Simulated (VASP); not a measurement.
Input of a VASP 6.6.1 run:

The input INCAR:

```
ALGO     = Normal         # electronic algorithm
EDIFF    = 1E-7           # SCF threshold, eV
ENCUT    = 520            # plane-wave cutoff, eV
GGA      = PE             # functional
ISIF     = 2              # what is computed and relaxed
ISMEAR   = 0              # smearing method
ISPIN    = 2              # spin polarisation
LASPH    = T              # aspherical terms in the spheres
LCHARG   = F              # write CHGCAR
LMAXMIX  = 4              # l up to which the mixer works
LORBIT   = 11             # projections on sites
LREAL    = F              # projectors in reciprocal space
LWAVE    = F              # write WAVECAR
MAGMOM   = 2 0 0          # initial moments
NBANDS   = 24             # bands
NELM     = 150            # most SCF steps
PREC     = Accurate       # precision mode
SIGMA    = 0.1            # smearing width, eV
```

The input KPOINTS:

```
k-points
0
Gamma
  6 6 4
```

POSCAR

```
VO2
1.0
    2.5120750000     -1.5335970000      0.0000000000
    2.5120750000      1.5335970000      0.0000000000
   -1.5529080000      0.0000000000      4.8032290000
V O
1 2
Direct
    0.0000000000      0.0000000000      0.0000000000
    0.7383290000      0.7383290000      0.2010800000
    0.2616710000      0.2616710000      0.7989200000
```

Potentials or basis: VASP PAW PBE potentials, release 64 (V_sv, O).

Command:

```console
$ cat potpaw_PBE.64/V_sv/POTCAR potpaw_PBE.64/O/POTCAR > POTCAR
$ mpirun -np 1 vasp_std > vasp.out
```

Task: Estimate the site moments.

Result: V +1.03; O -0.04 μB.

Task: What does it give for the band gap on the k mesh?

Result: None (metal or under the smearing width).

Task: What does it give for the largest force?

Result: 0.472 eV/Å.

Task: Predict the net moment.

Result: 1.00 μB per cell.

Stress tensor (GPa, compression positive):
```
 -6.56   0.00  -1.77
  0.00 -10.45   0.00
 -1.77   0.00  -2.78
```

Caveat: the k mesh is coarse (spacing up to 0.41 Å⁻¹), so the values aren't converged; semilocal functionals often make such compounds metallic where correlation or magnetic order opens a gap, which also shifts bond lengths. With open d or f shells a metallic result of PBE can be an artefact of self-interaction; +U or a hybrid may open a gap.

Timing: the PBE single point behind this (3 atoms in its input) took 96 s of wall time on one MPI rank of Intel Xeon Platinum 8488C (Sapphire Rapids). The host was shared with other jobs.
